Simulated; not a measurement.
The cell is COD entry 1522698, as deposited and not checked against the literature; nothing was relaxed.

An input for Ti$_{3}$Hg and the output that it gave: DFT, PBE, all-electron PAW with datasets made for the crystal, scalar-relativistic.

```yaml
crystal:
  lattice:
    - [4.1654, 0.0, 0.0]
    - [0.0, 4.1654, 0.0]
    - [0.0, 0.0, 4.1654]
  atoms:
    - { symbol: Ti, position: [0.0, 0.5, 0.5] }
    - { symbol: Ti, position: [0.5, 0.0, 0.5] }
    - { symbol: Ti, position: [0.5, 0.5, 0.0] }
    - { symbol: Hg, position: [0.0, 0.0, 0.0] }
kpoints:
  mp_grid: { grid: [8, 8, 8] }
  band_path:
    path:
      - [0.0, 0.0, 0.0]
      - [0.0, 0.5, 0.0]
      - [0.5, 0.5, 0.0]
      - [0.0, 0.0, 0.0]
      - [0.5, 0.5, 0.5]
      - [0.0, 0.5, 0.0]
      - [0.5, 0.5, 0.5]
      - [0.5, 0.5, 0.0]
    npoints: 8
scf:
  occupations: { method: fermi_dirac, width: 0.05 }
hamiltonian:
  xc: pbe
  pseudopotentials: { kind: all_electron, datasets: crystal }
output:
  forces: true
  stress: true
  eigenvalues: true
  efg: { contact_densities: true }
```

What the program printed:

```
hamiltonian.pseudopotentials.datasets: crystal makes datasets for this crystal and solves the spheres of its atoms anew in each pass: cutoff 260.0 eV, the density's 1040.0 eV; for an error of 0.50 meV an atom under PBE, 2.0 meV for the cell; an energy difference from a run of another recipe may be off by several times the error for the cell, under r2SCAN by more, where some 0.1 meV an atom stays at smaller errors; Ti in spheres of 1.376 Å, 12 of its electrons in bands; Hg in spheres of 1.376 Å, 20 of its electrons in bands
band count auto-derived: 41 (N_el = 56.0; filled up to band 28; 34 by the electrons, moments and atoms)
Hg: output.efg is read without spin–orbit coupling, which moves field gradients at and beside such atoms by some per cent and up to a factor of two; PAW files take it under magnetization.noncollinear and magnetization.spin_orbit
Engine: dft
Pseudopotentials: kind: all_electron
Pseudopotential: Ti, paw, valence charge 12, recommended cutoff 260 eV (normal), Koelling and Harmon's equation, gaussian nucleus
Pseudopotential: Hg, paw, valence charge 20, recommended cutoff 260 eV (normal), Koelling and Harmon's equation, gaussian nucleus
Functional definition: PBE
  parameter kappa = 0.804
  parameter beta = 0.06672455060314922
  exchange = pbe_x(kappa = kappa, mu = beta*pi^2/3)
  correlation = pbe_c(beta = beta)
Crystal: 4 atoms, lattice volume = 72.272 Å³
Basis set: ecut = 260 eV, 691 PW (Γ), exchange–correlation on 48×48×48 points (8 copies of the dense FFT grid, shifted against one another)
Bands: 41, of which v1, the nominal top of the filled ones, is band 28 counted from 1 (27 counted from 0)
Symmetry: 48 space group operations
Space group: Pm-3m (ITA 221), of the structure as read, at distance tolerance 4.2e-5 Å
k-points: 35 of 512
Non-local potential: Ti, projectors of the file, l = 0: 2, l = 1: 2, l = 2: 2
Non-local potential: Hg, projectors of the file, l = 0: 3, l = 1: 2, l = 2: 2
PAW form: soft (Blöchl's): semilocal exchange-correlation on the pseudo side does not see the compensation charge
PAW one-centre angular grid: Ti, 590 points (default); XC on its mesh's 1951 points in the sphere
PAW one-centre angular grid: Hg, 590 points (default); XC on its mesh's 1813 points in the sphere
Initial density: superposition of atomic densities (neutral atoms: chi_scale 0, normalization atom)
Initial wavefunctions: pseudopotential atomic-orbital guess
Functional: x = pbe(κ = 0.804, μ = 0.2195149727645171), c = pbe(β = 0.06672455060314922)
iter 1 solved again at ethr=1.28e-2 eV; its pass at ethr=1.00e-1 eV (dr2=7.19e0 eV) is discarded
SCF iter   1: F=—  HF=-603531.782505 eV  |F-HF|=—  |Δ(HF+E_count)|=         —  Δρ=7.73e-2  dr2=7.28e0  ethr=1.28e-2  ⟨swp⟩=2.1  Hψ=7123  notcnv=0
preconditioner: auto → Kerker (q_TF=auto, 2.615 Å⁻¹)  [metal: Δε(μ)=0.011 eV  Ē_g=5.918 eV  σ=0.050 eV  W_gap=0.06  n_scr=26 (ndim 8)  ℏωp=21.4 eV  f_vac=0.000  D(μ)=5.03/eV (n_scr^D=56)]
SCF iter   2: F=—  HF=-603530.489504 eV  |F-HF|=—  |Δ(HF+E_count)|=    1.29e0  Δρ=3.42e-2  dr2=1.72e0  ethr=1.28e-2  ⟨swp⟩=2.0  Hψ=2871  notcnv=0  defer=1
SCF iter   3: F=—  HF=-603530.000818 eV  |F-HF|=—  |Δ(HF+E_count)|=   4.89e-1  Δρ=1.07e-2  dr2=2.29e-1  ethr=3.08e-3  ⟨swp⟩=3.0  Hψ=3017  notcnv=0
SCF iter   4: F=—  HF=-603530.036775 eV  |F-HF|=—  |Δ(HF+E_count)|=   3.60e-2  Δρ=9.00e-3  dr2=5.00e-2  ethr=4.09e-4  ⟨swp⟩=3.0  Hψ=3756  notcnv=0  defer=1
SCF iter   5: F=—  HF=-603530.051884 eV  |F-HF|=—  |Δ(HF+E_count)|=   1.51e-2  Δρ=4.29e-3  dr2=1.38e-2  ethr=8.92e-5  ⟨swp⟩=3.0  Hψ=3054  notcnv=0
SCF iter   6: F=—  HF=-603530.047158 eV  |F-HF|=—  |Δ(HF+E_count)|=   4.73e-3  Δρ=1.25e-3  dr2=1.53e-3  ethr=2.46e-5  ⟨swp⟩=3.3  Hψ=3420  notcnv=0
SCF iter   7: F=—  HF=-603530.047947 eV  |F-HF|=—  |Δ(HF+E_count)|=   7.89e-4  Δρ=7.93e-4  dr2=5.56e-4  ethr=2.73e-6  ⟨swp⟩=3.1  Hψ=2829  notcnv=0
iter 8 solved again at ethr=2.92e-8 eV; its pass at ethr=9.93e-7 eV (dr2=1.64e-5 eV) is discarded
SCF iter   8: F=—  HF=-603530.047958 eV  |F-HF|=—  |Δ(HF+E_count)|=   1.07e-5  Δρ=1.37e-4  dr2=1.60e-5  ethr=2.92e-8  ⟨swp⟩=3.1  Hψ=5711  notcnv=0
SCF iter   9: F=—  HF=-603530.047901 eV  |F-HF|=—  |Δ(HF+E_count)|=   5.72e-5  Δρ=4.16e-5  dr2=1.46e-6  ethr=2.86e-8  ⟨swp⟩=3.9  Hψ=2846  notcnv=0
SCF iter  10: F=—  HF=-603530.047901 eV  |F-HF|=—  |Δ(HF+E_count)|=   1.49e-7  Δρ=2.31e-5  dr2=5.07e-7  ethr=2.60e-9  ⟨swp⟩=3.0  Hψ=2528  notcnv=0
SCF iter  11: F=-603530.047901 eV  HF=-603530.047901 eV  |F-HF|=3.24e-8  |Δ(HF+E_count)|=   1.20e-7  Δρ=4.80e-6  dr2=2.70e-8  ethr=9.05e-10  ⟨swp⟩=3.0  Hψ=2606  notcnv=0
SCF 1 converged in 11 iterations: F = -603530.047908 eV  dr2 = 2.70e-8
  Residual-converged pass: ⟨swp⟩=3.5  Hψ=3378  notcnv=0  max |occ|·‖R‖ = 6.7e-6 eV (tolerance 6.7e-6 eV)  dr2=2.56e-8  dr2_onsite=1.58e-8  max |Δocc| = 6.1e-10
  greatest PAW one-centre occupation: 1.001 electrons in one spin orbital (limit 2), on the Hg atom at site 3 (counted from 0), in its partial waves of l = 1
NSCF: frozen V_eff on 57 k-points
SCF converged after 11 iterations
Free energy (F): -603530.047908 eV
Harris-Foulkes:  -603530.047908 eV  (|F-HF|=3.24e-8)
Internal energy: -603530.000156 eV  (E = F + TS)
E sigma→0 (E₀):  -603530.024032 eV
Entropy (-TS):   -0.047752 eV (-11.938 meV/atom)
Past the cutoff: the bands carry plane waves up to 1.75 times it, of which those up to 1.5 times it add -0.000321 eV an atom, each by itself; the spheres take 0.000219 eV an atom off the energy for waves past 1.75 times it
By the cutoff:   a pressure is off by up to 0.006 GPa (1.2 times the spheres' own share and the shells' term, over an atom's volume, and 0.004 GPa: a bound that held against runs at twice the plane waves)
Past the cutoffs: a stress includes 0.0006 GPa for waves and charges beyond them, in addition to the slope of what the spheres take
In the spheres:  the bands' charges fall short by 1.0e-6 e at most (sound up to 1e-3)
Fermi energy:    15.995166 eV
--- Per-component energies (eV) ---
  The terms above E_closure are by the made datasets' own strengths, without shells solved beside the bands.
--- Forces (eV/Å), atoms counted from 1 ---
  atom   1  Ti     0.00000000    -0.00000000    -0.00000000
  atom   2  Ti     0.00000000    -0.00000000    -0.00000000
  atom   3  Ti     0.00000000     0.00000000    -0.00000000
  atom   4  Hg    -0.00000000    -0.00000000    -0.00000000
  max |Σ_I F_I| component: 2.67e-29 eV/Å
--- Stress (GPa, compression-positive) ---
       -2.247976       0.000000      -0.000000
        0.000000      -2.247976       0.000000
       -0.000000       0.000000      -2.247976
  P = ⅓ Tr σ = -2.2480 GPa (-22.480 kbar)
--- PAW observables at the nuclei: V_zz in 10²¹ V/m², potentials from the cell's mean, atoms counted from 1 ---
  atom   1  Ti V_zz =    -1.886894   η = 0.0000   by run symmetry: allowed
            electrostatic potential = -2533.213046 V   contact ρ = 56834.885723 e/Å³
  atom   2  Ti V_zz =    -1.886894   η = 0.0000   by run symmetry: allowed
            electrostatic potential = -2533.213046 V   contact ρ = 56834.885714 e/Å³
  atom   3  Ti V_zz =    -1.886894   η = 0.0000   by run symmetry: allowed
            electrostatic potential = -2533.213046 V   contact ρ = 56834.885721 e/Å³
  atom   4  Hg V_zz =    +0.000000   η = 0.0000   by run symmetry: forbidden
            electrostatic potential = -16793.273048 V   contact ρ = 14120746.566452 e/Å³
--- Band table (eV; the first three rows and the last of 35) ---
  k-point 0: bands = ["-99.3991", "-47.7889", "-47.7889", "-47.7889", "-40.7874", "-40.6836", "-40.6836", "-17.1922", "-17.1922", "-17.1922", "-17.0058", "-17.0058", "-17.0058", "-16.7537", "-16.7537", "-16.7537", "8.0649", "8.3261", "8.3261", "8.5829", "8.5829", "8.5829", "13.1646", "15.4097", "15.4097", "15.4097", "15.6191", "15.6191", "17.6103", "17.6103", "17.6103", "18.0324", "18.0324", "18.0324", "18.8371", "18.8371", "19.2290"]
  k-point 1: bands = ["-99.3991", "-47.7890", "-47.7889", "-47.7889", "-40.7838", "-40.6870", "-40.6835", "-17.1840", "-17.1840", "-17.1809", "-17.0086", "-17.0086", "-17.0070", "-16.7684", "-16.7595", "-16.7595", "8.2050", "8.3495", "8.3907", "8.5905", "8.5992", "8.5992", "13.2235", "15.2825", "15.4025", "15.4025", "15.4099", "15.7094", "17.0942", "17.0942", "17.3104", "17.9878", "18.4235", "18.4235", "18.7153", "18.8177", "19.1095"]
  k-point 2: bands = ["-99.3991", "-47.7891", "-47.7889", "-47.7889", "-40.7740", "-40.6967", "-40.6834", "-17.1620", "-17.1620", "-17.1499", "-17.0174", "-17.0174", "-17.0101", "-16.8076", "-16.7740", "-16.7740", "8.3934", "8.4061", "8.6089", "8.6394", "8.6394", "8.7807", "13.2052", "14.4886", "15.3301", "15.3301", "15.4104", "15.9704", "16.6872", "16.6872", "16.9908", "17.8819", "18.3243", "18.3243", "18.3441", "18.6427", "18.8974"]
  k-point 34: bands = ["-99.3991", "-47.7892", "-47.7892", "-47.7892", "-40.7174", "-40.7174", "-40.7174", "-17.2195", "-17.2177", "-17.2177", "-17.2177", "-16.8745", "-16.8745", "-16.8745", "-16.7067", "-16.7067", "8.4017", "8.4017", "8.4017", "8.9342", "8.9342", "10.5800", "14.8059", "14.8059", "14.8059", "15.3732", "15.3732", "15.3732", "16.6011", "16.6208", "16.6208", "16.6208", "18.0572", "18.0572", "18.0572", "18.3284", "18.3284"]
```

The run behind this (4 atoms in its input) took 32 s on one thread (processor not recorded). The program was a development build.
